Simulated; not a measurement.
# TiMo: structure types compared

2 trial structures of TiMo are relaxed, then compared.

Computed with an electronic-structure code (DFT PBE, scalar-relativistic, plane waves, PAW, unless a step's input says otherwise).

## Step 1: The starting structure

The structure is orthorhombic, space group Cmmm (No. 65). The conventional cell has a = 3.187 Å, b = 4.721 Å, c = 4.251 Å, α = 90.00°, β = 90.00°, γ = 90.00°. Ti (site symmetry mmm) is surrounded by 4 Mo at 2.66 Å and 4 Ti at 2.85 Å. Around Mo (site symmetry mmm) lie 4 Ti at 2.66 Å and 4 Mo at 2.85 Å.

Coordinates:

```
CELL_PARAMETERS angstrom
1.59357 -2.36042 0.00000
1.59357 2.36042 0.00000
0.00000 0.00000 4.25072
ATOMIC_POSITIONS crystal
Ti 0.50000 0.50000 0.50000
Mo 0.00000 0.00000 0.00000
```

This is candidate A: structure listed in a database for this formula (Cmmm, No. 65).

## Step 2: A first look at the start (candidate A)

input.yaml

```yaml
crystal:
  lattice:
    - [1.593572, -2.3604228448, 0.0]
    - [1.593572, 2.3604228448, 0.0]
    - [0.0, 0.0, 4.2507215034]
  atoms:
    - { symbol: Ti, position: [0.5, 0.5, 0.5] }
    - { symbol: Mo, position: [0.0, 0.0, 0.0] }
basis:
  ecutwfc: 420
kpoints:
  mp_grid: { grid: [6, 6, 4] }
hamiltonian:
  xc: pbe
scf:
  occupations: { method: gaussian, width: 0.1 }
  lower_state_search: "off"
output:
  forces: true
  stress: true
  eigenvalues: true
```

Started as:

```
$ dft run input.yaml --threads 1 --pin off --max-ram 2560MiB --backend cpu --events-out ev --progress --plain --runs-dir out
```

The log of the run, shortened:

```text
[...]
SCF converged after 6 iterations
Free energy (F): -7455.835961 eV
[...]
E sigma→0 (E₀):  -7455.831760 eV
Entropy (-TS):   -0.008402 eV (-4.201 meV/atom)
Fermi energy:    17.116824 eV
[...]
--- Forces (eV/Å), atoms counted from 1 ---
  atom   1  Ti    -0.00000000     0.00000000     0.00000000
  atom   2  Mo     0.00000000    -0.00000000     0.00000000
[...]
--- Stress (GPa, compression-positive) ---
       -0.958382       0.000000       0.000000
        0.000000      -0.850764       0.000000
        0.000000       0.000000       1.146480
  P = ⅓ Tr σ = -0.2209 GPa (-2.209 kbar)
--- Band table (eV; the first three rows and the last of 39) ---
  k-point 0: bands = ["-43.1193", "-39.1698", "-17.4346", "-16.9109", "-16.7442", "-15.2172", "-15.2049", "-15.1710", "10.9005", "13.4120", "15.4919", "16.7161", "17.1866", "18.2585", "19.5446", "19.5678", "19.9116"]
[...]
```

Run time: 1.5 s. Hardware: 1 thread of Arm Neoverse V1, shared host; peak memory 0.3 GiB.

Read-out: pressure -0.2 GPa, largest force 0.00 eV/Å, gap on this mesh none (metal). By this gap the next run takes a mesh of 20×20×14.

## Step 3: Full relaxation (candidate A)

Changes to input.yaml since step 2:

```diff
@@ -11,3 +11,3 @@
 kpoints:
-  mp_grid: { grid: [6, 6, 4] }
+  mp_grid: { grid: [20, 20, 14] }
 hamiltonian:
@@ -16,3 +16,2 @@
   occupations: { method: gaussian, width: 0.1 }
-  lower_state_search: "off"
 output:
@@ -21 +20,6 @@
   eigenvalues: true
+relax:
+  adjacent_minimum: "off"
+  f_tol: 0.01
+  max_steps: 80
+  cell: { stress_tol: 0.05 }
```

Started as:

```
$ dft run input.yaml --threads 1 --pin off --max-ram 2560MiB --backend cpu --events-out ev --progress --plain --runs-dir out
```

The log of the run:

```text
Warning: RAYON_NUM_THREADS=1 ignored (pool sized by the plan → 1); use --threads N
Engine: dft, aarch64-unknown-linux-gnu
Pseudopotentials: kind: paw
Pseudopotential: Ti, paw, valence charge 12, recommended cutoff 420 eV (normal), Ti.paw
Pseudopotential: Mo, paw, valence charge 14, recommended cutoff 420 eV (normal), Mo.paw
Functional definition: PBE
  parameter kappa = 0.804
  parameter beta = 0.06672455060314922
  exchange = pbe_x(kappa = kappa, mu = beta*pi^2/3)
  correlation = pbe_c(beta = beta)
Crystal: 2 atoms, lattice volume = 31.978 Å³
Basis set: ecut = 420 eV, 621 PW (Γ), exchange–correlation on 40×40×60 points (8 copies of the dense FFT grid, shifted against one another)
Bands: 17, of which v1, the nominal top of the filled ones, is band 13 counted from 1 (12 counted from 0)
Symmetry: 8 space group operations
Space group: Cmmm (ITA 65), of the structure as read, at distance tolerance 3.2e-5 Å
k-points: 888 of 5600
Non-local potential: Ti, projectors of the file, l = 0: 3, l = 1: 2, l = 2: 3, l = 3: 1
Non-local potential: Mo, projectors of the file, l = 0: 3, l = 1: 2, l = 2: 2, l = 3: 1
PAW form: soft (Blöchl's): semilocal exchange-correlation on the pseudo side does not see the compensation charge
PAW one-centre angular grid: Ti, 590 points (default); XC on 64 Gauss nodes
PAW one-centre angular grid: Mo, 590 points (default); XC on 64 Gauss nodes
Initial density: superposition of atomic densities (neutral atoms: chi_scale 0, normalization atom), corrected by the library's trained network
Initial wavefunctions: pseudopotential atomic-orbital guess
Functional: x = pbe(κ = 0.804, μ = 0.2195149727645171), c = pbe(β = 0.06672455060314922)
SCF iter   1: F=—  HF=-7455.849104 eV  |F-HF|=—  |Δ(HF+E_count)|=         —  Δρ=5.22e-3  dr2=1.29e-2  ethr=1.77e-3  ⟨swp⟩=4.9  Hψ=63181  notcnv=0
preconditioner: auto → none  [metal: Δε(μ)=0.001 eV  Ē_g=3.967 eV  σ=0.100 eV  W_gap=0.01  n_scr=6 (ndim 8)  ℏωp=20.8 eV  f_vac=0.000  D(μ)=2.34/eV (n_scr^D=22)  sad-step TF]
SCF iter   2: F=—  HF=-7455.848887 eV  |F-HF|=—  |Δ(HF+E_count)|=   2.17e-4  Δρ=3.84e-3  dr2=9.53e-3  ethr=4.97e-5  ⟨swp⟩=1.2  Hψ=22380  notcnv=0
SCF iter   3: F=—  HF=-7455.848063 eV  |F-HF|=—  |Δ(HF+E_count)|=   8.24e-4  Δρ=7.26e-4  dr2=3.11e-4  ethr=3.67e-5  ⟨swp⟩=1.9  Hψ=16985  notcnv=0
SCF iter   4: F=—  HF=-7455.848015 eV  |F-HF|=—  |Δ(HF+E_count)|=   4.75e-5  Δρ=1.98e-4  dr2=2.06e-5  ethr=1.20e-6  ⟨swp⟩=2.0  Hψ=19553  notcnv=0
SCF iter   5: F=—  HF=-7455.848001 eV  |F-HF|=—  |Δ(HF+E_count)|=   1.44e-5  Δρ=6.01e-5  dr2=1.77e-6  ethr=7.91e-8  ⟨swp⟩=2.4  Hψ=20881  notcnv=0
SCF iter   6: F=-7455.848001 eV  HF=-7455.848001 eV  |F-HF|=2.26e-8  |Δ(HF+E_count)|=   3.57e-8  Δρ=1.03e-5  dr2=3.57e-8  ethr=3.85e-10  ⟨swp⟩=3.3  Hψ=56885  notcnv=0
the search or the solves at the SCF's close seem to have found levels that the self-consistency loop had missed (the run counts 8). By its estimate they hold under 1e-12 electrons; where the run keeps them, the occupations were computed again with them
SCF 1 converged in 6 iterations: F = -7455.848001 eV  dr2 = 3.57e-8
relax step   1: F+E_penalty+E_count = -7455.84800064 eV  Δ(F+E_penalty+E_count) = +0.000e0 eV  max|allowed force component| = 1.223e-29 eV/Å  Δτ_max = 0.0000 Å  P = -0.299 GPa  Ω = 31.978 Å³  (6 SCF iters, dr2 threshold 1.00e-7 eV, accepted)
Crystal: 2 atoms, lattice volume = 31.722 Å³
Basis set: ecut = 420 eV, 613 PW (Γ), exchange–correlation on 40×40×60 points (8 copies of the dense FFT grid, shifted against one another)
Initial density: handed on by an earlier stage of this run
Initial wavefunctions: those handed on with the density
iter 1 solved again at ethr=3.27e-5 eV; its pass at ethr=3.10e-3 eV (dr2=8.50e-3 eV) is discarded
SCF iter   1: F=—  HF=-7455.850601 eV  |F-HF|=—  |Δ(HF+E_count)|=         —  Δρ=3.30e-3  dr2=8.29e-3  ethr=3.27e-5  ⟨swp⟩=1.1  Hψ=95390  notcnv=0
preconditioner: auto → none  [metal: Δε(μ)=0.002 eV  Ē_g=3.984 eV  σ=0.100 eV  W_gap=0.01  n_scr=6 (ndim 8)  ℏωp=20.8 eV  f_vac=0.000  D(μ)=2.45/eV (n_scr^D=22)]
SCF iter   2: F=—  HF=-7455.849919 eV  |F-HF|=—  |Δ(HF+E_count)|=   6.82e-4  Δρ=1.06e-3  dr2=3.40e-4  ethr=3.19e-5  ⟨swp⟩=1.2  Hψ=15277  notcnv=0
SCF iter   3: F=—  HF=-7455.849875 eV  |F-HF|=—  |Δ(HF+E_count)|=   4.43e-5  Δρ=4.07e-4  dr2=8.08e-5  ethr=1.31e-6  ⟨swp⟩=2.1  Hψ=18535  notcnv=0
SCF iter   4: F=—  HF=-7455.849868 eV  |F-HF|=—  |Δ(HF+E_count)|=   6.28e-6  Δρ=7.62e-5  dr2=7.99e-7  ethr=3.11e-7  ⟨swp⟩=1.6  Hψ=15876  notcnv=0
iter 5 did not close the SCF: its close was put off for the readings that it lacked (scf_convergence_deferred on its scf_iter line)
SCF iter   5: F=-7455.849868 eV  HF=-7455.849868 eV  |F-HF|=2.32e-8  |Δ(HF+E_count)|=   1.05e-7  Δρ=1.19e-5  dr2=3.65e-8  ethr=3.07e-9  ⟨swp⟩=2.4  Hψ=22563  notcnv=0
SCF iter   6: F=-7455.849868 eV  HF=-7455.849868 eV  |F-HF|=3.62e-10  |Δ(HF+E_count)|=   4.00e-9  Δρ=3.06e-6  dr2=1.37e-9  ethr=1.40e-10  ⟨swp⟩=1.8  Hψ=47252  notcnv=0
the search or the solves at the SCF's close seem to have found levels that the self-consistency loop had missed (the run counts 4). By its estimate they hold under 1e-12 electrons; where the run keeps them, the occupations were computed again with them
SCF 2 converged in 6 iterations: F = -7455.849868 eV  dr2 = 1.37e-9
relax step   2: F+E_penalty+E_count = -7455.84986844 eV  Δ(F+E_penalty+E_count) = -1.868e-3 eV  max|allowed force component| = 1.578e-30 eV/Å  Δτ_max = 0.0000 Å  P = +1.090 GPa  Ω = 31.722 Å³  energy of the carried Pulay correction = +5.303e-5 eV  (6 SCF iters, dr2 threshold 2.00e-7 eV, accepted)
Crystal: 2 atoms, lattice volume = 32.147 Å³
Basis set: ecut = 420 eV, 625 PW (Γ), exchange–correlation on 40×40×60 points (8 copies of the dense FFT grid, shifted against one another)
iter 1 solved again at ethr=1.81e-5 eV; its pass at ethr=3.10e-3 eV (dr2=4.71e-3 eV) is discarded
SCF iter   1: F=—  HF=-7455.849611 eV  |F-HF|=—  |Δ(HF+E_count)|=         —  Δρ=2.87e-3  dr2=4.92e-3  ethr=1.81e-5  ⟨swp⟩=1.7  Hψ=97795  notcnv=0
preconditioner: auto → none  [metal: Δε(μ)=0.002 eV  Ē_g=3.929 eV  σ=0.100 eV  W_gap=0.01  n_scr=6 (ndim 8)  ℏωp=20.7 eV  f_vac=0.000  D(μ)=2.52/eV (n_scr^D=30)]
SCF iter   2: F=—  HF=-7455.849207 eV  |F-HF|=—  |Δ(HF+E_count)|=   4.04e-4  Δρ=1.13e-3  dr2=4.79e-4  ethr=1.81e-5  ⟨swp⟩=1.1  Hψ=15231  notcnv=0
SCF iter   3: F=—  HF=-7455.849163 eV  |F-HF|=—  |Δ(HF+E_count)|=   4.40e-5  Δρ=2.46e-4  dr2=4.00e-5  ethr=1.84e-6  ⟨swp⟩=1.8  Hψ=16419  notcnv=0
SCF iter   4: F=—  HF=-7455.849175 eV  |F-HF|=—  |Δ(HF+E_count)|=   1.15e-5  Δρ=5.70e-5  dr2=5.16e-7  ethr=1.54e-7  ⟨swp⟩=2.2  Hψ=18500  notcnv=0
iter 5 did not close the SCF: its close was put off for the readings that it lacked (scf_convergence_deferred on its scf_iter line)
SCF iter   5: F=-7455.849175 eV  HF=-7455.849175 eV  |F-HF|=2.53e-9  |Δ(HF+E_count)|=   4.84e-8  Δρ=9.29e-6  dr2=1.44e-8  ethr=1.99e-9  ⟨swp⟩=2.3  Hψ=22200  notcnv=0
SCF iter   6: F=-7455.849175 eV  HF=-7455.849175 eV  |F-HF|=6.18e-10  |Δ(HF+E_count)|=   1.92e-9  Δρ=1.49e-6  dr2=7.41e-10  ethr=5.54e-11  ⟨swp⟩=2.1  Hψ=47164  notcnv=0
the search or the solves at the SCF's close seem to have found levels that the self-consistency loop had missed (the run counts 4). By its estimate they hold under 1e-12 electrons; where the run keeps them, the occupations were computed again with them
SCF 3 converged in 6 iterations: F = -7455.849175 eV  dr2 = 7.41e-10
relax step   3: F+E_penalty+E_count = -7455.84917499 eV  Δ(F+E_penalty+E_count) = +6.935e-4 eV  max|allowed force component| = 1.262e-29 eV/Å  Δτ_max = 0.0000 Å  P = -1.249 GPa  Ω = 32.147 Å³  energy of the carried Pulay correction = -3.735e-5 eV  (6 SCF iters, dr2 threshold 2.00e-7 eV, rejected (line search))
Crystal: 2 atoms, lattice volume = 31.921 Å³
iter 1 solved again at ethr=4.72e-6 eV; its pass at ethr=3.10e-3 eV (dr2=1.23e-3 eV) is discarded
SCF iter   1: F=—  HF=-7455.850929 eV  |F-HF|=—  |Δ(HF+E_count)|=         —  Δρ=1.53e-3  dr2=1.26e-3  ethr=4.72e-6  ⟨swp⟩=2.0  Hψ=97725  notcnv=0
preconditioner: auto → none  [metal: Δε(μ)=0.002 eV  Ē_g=3.956 eV  σ=0.100 eV  W_gap=0.01  n_scr=6 (ndim 8)  ℏωp=20.8 eV  f_vac=0.000  D(μ)=2.48/eV (n_scr^D=22)]
SCF iter   2: F=—  HF=-7455.850821 eV  |F-HF|=—  |Δ(HF+E_count)|=   1.08e-4  Δρ=6.03e-4  dr2=1.18e-4  ethr=4.72e-6  ⟨swp⟩=1.1  Hψ=15171  notcnv=0
SCF iter   3: F=—  HF=-7455.850809 eV  |F-HF|=—  |Δ(HF+E_count)|=   1.13e-5  Δρ=1.39e-4  dr2=1.18e-5  ethr=4.53e-7  ⟨swp⟩=1.7  Hψ=16132  notcnv=0
SCF iter   4: F=—  HF=-7455.850811 eV  |F-HF|=—  |Δ(HF+E_count)|=   2.07e-6  Δρ=3.26e-5  dr2=1.92e-7  ethr=4.54e-8  ⟨swp⟩=2.1  Hψ=18613  notcnv=0
SCF iter   5: F=—  HF=-7455.850811 eV  |F-HF|=—  |Δ(HF+E_count)|=   6.63e-8  Δρ=5.90e-6  dr2=6.43e-9  ethr=7.40e-10  ⟨swp⟩=2.0  Hψ=23624  notcnv=0
SCF iter   6: F=—  HF=-7455.850811 eV  |F-HF|=—  |Δ(HF+E_count)|=  4.43e-10  Δρ=9.03e-7  dr2=3.63e-10  ethr=2.47e-11  ⟨swp⟩=2.5  Hψ=22874  notcnv=0
SCF iter   7: F=—  HF=-7455.850811 eV  |F-HF|=—  |Δ(HF+E_count)|=  1.46e-11  Δρ=2.88e-7  dr2=4.17e-11  ethr=1.40e-12  ⟨swp⟩=1.3  Hψ=15451  notcnv=0
SCF iter   8: F=-7455.850811 eV  HF=-7455.850811 eV  |F-HF|=9.09e-13  |Δ(HF+E_count)|=  3.64e-12  Δρ=3.94e-8  dr2=8.79e-13  ethr=1.00e-12  ⟨swp⟩=4.7  Hψ=55118  notcnv=0
the search or the solves at the SCF's close seem to have found levels that the self-consistency loop had missed (the run counts 3). By its estimate they hold under 1e-12 electrons; where the run keeps them, the occupations were computed again with them
SCF 4 converged in 8 iterations: F = -7455.850811 eV  dr2 = 8.79e-13
relax step   4: F+E_penalty+E_count = -7455.85081143 eV  Δ(F+E_penalty+E_count) = -9.430e-4 eV  max|allowed force component| = 4.733e-30 eV/Å  Δτ_max = 0.0000 Å  P = -0.024 GPa  Ω = 31.921 Å³  energy of the carried Pulay correction = +1.046e-5 eV  (8 SCF iters, accepted)
Initial wavefunctions: pseudopotential atomic-orbital guess (no wavefunctions were taken with the density)
iter 1 solved again at ethr=3.47e-8 eV; its pass at ethr=3.10e-3 eV (dr2=9.01e-6 eV) is discarded
SCF iter   1: F=—  HF=-7455.850790 eV  |F-HF|=—  |Δ(HF+E_count)|=         —  Δρ=8.53e-5  dr2=7.53e-8  ethr=3.47e-8  ⟨swp⟩=3.0  Hψ=105840  notcnv=0
preconditioner: auto → none  [metal: Δε(μ)=0.002 eV  Ē_g=3.959 eV  σ=0.100 eV  W_gap=0.01  n_scr=6 (ndim 8)  ℏωp=20.8 eV  f_vac=0.000  D(μ)=2.47/eV (n_scr^D=22)]
SCF iter   2: F=—  HF=-7455.850797 eV  |F-HF|=—  |Δ(HF+E_count)|=   6.48e-6  Δρ=4.23e-5  dr2=1.68e-8  ethr=2.90e-10  ⟨swp⟩=2.3  Hψ=26013  notcnv=0
SCF iter   3: F=—  HF=-7455.850798 eV  |F-HF|=—  |Δ(HF+E_count)|=   1.05e-6  Δρ=2.53e-6  dr2=1.57e-10  ethr=6.46e-11  ⟨swp⟩=1.6  Hψ=20836  notcnv=0
iter 4 did not close the SCF: its close was put off for the readings that it lacked (scf_convergence_deferred on its scf_iter line)
SCF iter   4: F=-7455.850798 eV  HF=-7455.850798 eV  |F-HF|=2.09e-11  |Δ(HF+E_count)|=   3.45e-9  Δρ=2.58e-7  dr2=6.61e-12  ethr=1.00e-12  ⟨swp⟩=2.5  Hψ=24726  notcnv=0
iter 5 did not close the SCF: its close was put off for the readings that it lacked (scf_convergence_deferred on its scf_iter line)
SCF iter   5: F=-7455.850798 eV  HF=-7455.850798 eV  |F-HF|=1.82e-12  |Δ(HF+E_count)|=  2.00e-11  Δρ=5.56e-8  dr2=7.22e-13  ethr=1.00e-12  ⟨swp⟩=1.0  Hψ=15096  notcnv=0
iter 6 did not close the SCF: its close was put off for the readings that it lacked (scf_convergence_deferred on its scf_iter line)
SCF iter   6: F=-7455.850798 eV  HF=-7455.850798 eV  |F-HF|=1.82e-12  |Δ(HF+E_count)|=  1.82e-12  Δρ=1.59e-8  dr2=1.76e-13  ethr=1.00e-12  ⟨swp⟩=1.0  Hψ=15096  notcnv=0
iter 7 did not close the SCF: its close was put off for the readings that it lacked (scf_convergence_deferred on its scf_iter line)
SCF iter   7: F=-7455.850798 eV  HF=-7455.850798 eV  |F-HF|=1.82e-12  |Δ(HF+E_count)|=  1.82e-12  Δρ=4.30e-9  dr2=5.53e-15  ethr=1.00e-12  ⟨swp⟩=1.0  Hψ=15096  notcnv=0
SCF iter   8: F=-7455.850798 eV  HF=-7455.850798 eV  |F-HF|=9.09e-13  |Δ(HF+E_count)|=  1.82e-12  Δρ=1.24e-9  dr2=3.44e-16  ethr=1.00e-12  ⟨swp⟩=2.0  Hψ=42411  notcnv=0
SCF 5 converged in 8 iterations: F = -7455.850798 eV  dr2 = 3.44e-16
relax step   5: F+E_penalty+E_count = -7455.85079756 eV  Δ(F+E_penalty+E_count) = +1.387e-5 eV  max|allowed force component| = 1.578e-30 eV/Å  Δτ_max = 0.0000 Å  P = -0.024 GPa  Ω = 31.921 Å³  stress off target by 4.14e-2 GPa  SCF on the basis re-selected at this cell (its energy is not comparable with the rows above)  (8 SCF iters)
basis re-selected at this cell: Δ(F+E_penalty+E_count) = +1.387e-5 eV, ΔP = +0.000 GPa vs the last step (what re-selecting the basis moved, of the pressure what is left beyond the Pulay correction that the steps carried, after the strain that the cell walked since its last selection, with what the two solves' SCF thresholds leave and, on support functions, any second-order correction that the steps lacked; it is no measure of the basis error at this ecutwfc). This SCF's stress stands 4.14e-2 GPa from its target on what of the cell is left free (relax.cell.stress_tol is 5.00e-2 GPa) and its largest allowed force component is 1.58e-30 eV/Å (relax.f_tol is 1.00e-2 eV/Å): within both
SCF converged after 8 iterations
Free energy (F): -7455.850798 eV
Harris-Foulkes:  -7455.850798 eV  (|F-HF|=9.09e-13)
Internal energy: -7455.838461 eV  (E = F + TS)
E sigma→0 (E₀):  -7455.844629 eV
Entropy (-TS):   -0.012336 eV (-6.168 meV/atom)
Fermi energy:    17.232838 eV
--- Per-component energies (eV) ---
  E_band       = -206.177741
  E_kinetic    = 715.336970
  E_local      = -1583.315719  (includes V_loc(G=0)·N_el)
  E_nonlocal   = 151.526106
  E_hartree    = 588.743835
  E_xc         = -281.474599
  E_vxc        = -351.664797  (∫ρ·V_xc dr)
  E_paw        = -4249.296846  (= ΣΔE_a)
  E_vpaw       = -315.548132  (= ΣTr[D̂ρ^β])
  E_aug_tail   = 0.000160  (compensation charges beyond the density's cutoff)
  E_ewald      = -2797.358369
  E_smearing   = -0.012336  (= −TS)
  E_closure    = -0.000000  (closes the sum)
  Σ components = -7455.850798   (vs F -7455.850798, Δ=0.00e0)
--- Forces (eV/Å), atoms counted from 1 ---
  atom   1  Ti     0.00000000     0.00000000     0.00000000
  atom   2  Mo     0.00000000     0.00000000     0.00000000
  max |Σ_I F_I| component: 3.16e-30 eV/Å
--- Stress (GPa, compression-positive) ---
       -0.010092       0.000000       0.000000
        0.000000      -0.019741      -0.000000
        0.000000      -0.000000      -0.041356
  P = ⅓ Tr σ = -0.0237 GPa (-0.237 kbar)
--- Band table (eV; the first three rows and the last of 888) ---
  k-point 0: bands = ["-43.1139", "-39.0982", "-17.3837", "-16.8819", "-16.7207", "-15.1461", "-15.1364", "-15.0748", "10.9259", "13.4538", "15.4575", "16.9219", "17.3053", "18.1941", "19.6164", "19.6436", "19.7331"]
  k-point 1: bands = ["-43.1137", "-39.0985", "-17.3760", "-16.8805", "-16.7206", "-15.1559", "-15.1382", "-15.0748", "10.9811", "13.4715", "15.4737", "16.9712", "17.3209", "18.1658", "19.3758", "19.6347", "19.7993"]
  k-point 2: bands = ["-43.1132", "-39.0995", "-17.3540", "-16.8767", "-16.7206", "-15.1837", "-15.1433", "-15.0748", "11.1439", "13.5194", "15.5206", "17.1179", "17.3638", "18.0853", "18.9395", "19.6101", "19.7320"]
  k-point 887: bands = ["-42.9572", "-38.9884", "-17.6221", "-17.1910", "-17.0526", "-15.6751", "-15.3952", "-15.2486", "13.9063", "14.4851", "15.6346", "16.1126", "17.2958", "18.3400", "18.5079", "19.1705", "21.3274"]
--- Relaxed structure (4 steps of the walk, 3 accepted, 1 SCFs on fresh bases) ---
  F+E_penalty+E_count = -7455.85079756 eV   max|allowed force component| = 1.578e-30 eV/Å   (the final SCF, on the basis selected at the relaxed cell)
  cell:  # Å, volume = 31.9211 Å³
    - [1.589478247158913, -2.333720453909859, -8.55152052543793e-19]
    - [1.589478247158913, 2.333720453909859, -8.551520525437987e-19]
    - [-2.2810473693215995e-18, -5.158400813035382e-33, 4.302732946833461]
  atoms:
    - { symbol: Ti, position: [0.5, 0.5, 0.5] }
    - { symbol: Mo, position: [-2.572857051123999e-36, -3.210299097733244e-36, 1.448908652612274e-70] }
```

Run time: 2.6 min. Hardware: 1 thread of Arm Neoverse V1, shared host; peak memory 0.72 GiB.

Relaxation path:

| step | energy from step 1 (eV/cell) | largest force component (eV/Å) | pressure (GPa) | volume (Å³) |
| --- | --- | --- | --- | --- |
| 1 | 0.0000 | 0.0000 | -0.30 | 31.98 |
| 2 | -0.0019 | 0.0000 | 1.09 | 31.72 |
| 3 | -0.0012 | 0.0000 | -1.25 | 32.15 |
| 4 | -0.0028 | 0.0000 | -0.02 | 31.92 |
| 5 | -0.0028 | 0.0000 | -0.02 | 31.92 |

Step 1 is the start. Step 5 repeats the geometry before it on a plane-wave basis chosen anew for that cell, so its energy need not be comparable with the rows above. Step 3 was tried and not accepted.

Lengths and angles in the start's conventional setting:

|  | before | after | change |
| --- | --- | --- | --- |
| a (Å) | 3.187 | 3.179 | -0.3 % |
| b (Å) | 4.721 | 4.667 | -1.1 % |
| c (Å) | 4.251 | 4.303 | +1.2 % |
| volume (Å³/atom) | 15.99 | 15.96 | -0.2 % |
| shortest distance (Å) | 2.656 | 2.675 | +0.7 % |
| space group (0.01 Å) | Cmmm | Cmmm | same |

The run keeps the 8 symmetry operations of the start, so it could not have lowered the symmetry.

## Step 4: A run with other settings

input.yaml

```yaml
crystal:
  lattice:
    - [1.5894782472, -2.3337204539, 0.0]
    - [1.5894782472, 2.3337204539, 0.0]
    - [0.0, 0.0, 4.3027329468]
  atoms:
    - { symbol: Ti, position: [0.5, 0.5, 0.5] }
    - { symbol: Mo, position: [0.0, 0.0, 0.0] }
basis:
  ecutwfc: 420
kpoints:
  mp_grid: { grid: [20, 20, 14] }
hamiltonian:
  xc: pbe
scf:
  occupations: { method: gaussian, width: 0.1 }
  max_iter: 50
output:
  forces: true
  eigenvalues: true
  stress: true
magnetization:
  spin_polarized: true
  initial_magnetization: 7
```

Started as:

```
$ dft run input.yaml --threads 1 --pin off --max-ram 2560MiB --backend cpu --events-out ev --progress --plain --runs-dir out
```

The log of the run, shortened:

```text
Warning: where an SCF of this run starts from atoms to list the orders of its open shells, Ti (site 0, from 0) starts with 2.00 μB on its 3d shell, in the place of the 3.50 μB that the deck gives it: its open shells can hold no more by Hund's first rule. To start from spheres of the given [...]
Warning: RAYON_NUM_THREADS=1 ignored (pool sized by the plan → 1); use --threads N
[...]
[... 4 set-up lines as earlier in the session ...]
[...]
Crystal: 2 atoms, lattice volume = 31.921 Å³
[...]
WARN: the starting moments were not kept: the SCF closed with an absolute magnetisation of 1.5e-5 μB, where they sum to 7 μB in size (2 sites). That is at most 0.1 of that sum. Measured as dr2_m measures the in/out step, that magnetisation stands 5.2e-11 eV from none, at or under the [...]
Spin contamination: 0.0000 ħ² per cell (⟨S²⟩ above its minimum at these occupations)
Per-site moments (μB) at R_I (Å): [(8.489270929885456e-6, 1.1033753380605567), (-1.076957451151673e-6, 1.1033753380605567)]
Free energy (F): -7455.850798 eV
[...]
E sigma→0 (E₀):  -7455.844629 eV
Entropy (-TS):   -0.012336 eV (-6.168 meV/atom)
Fermi energy:    17.232838 eV
[...]
--- Forces (eV/Å), atoms counted from 1 ---
  atom   1  Ti     0.00000000     0.00000000     0.00000000
  atom   2  Mo    -0.00000000     0.00000000     0.00000000
[...]
--- Stress (GPa, compression-positive) ---
       -0.010087       0.000000       0.000000
        0.000000      -0.019721       0.000000
        0.000000       0.000000      -0.041362
  P = ⅓ Tr σ = -0.0237 GPa (-0.237 kbar)
--- Band table (eV; the first three rows and the last of 1776) ---
[... band rows left out ...]
[...]
```

It took 1.8 min on 1 thread of Arm Neoverse V1, shared host; peak memory 1.1 GiB.

[end of part 1 of 2]
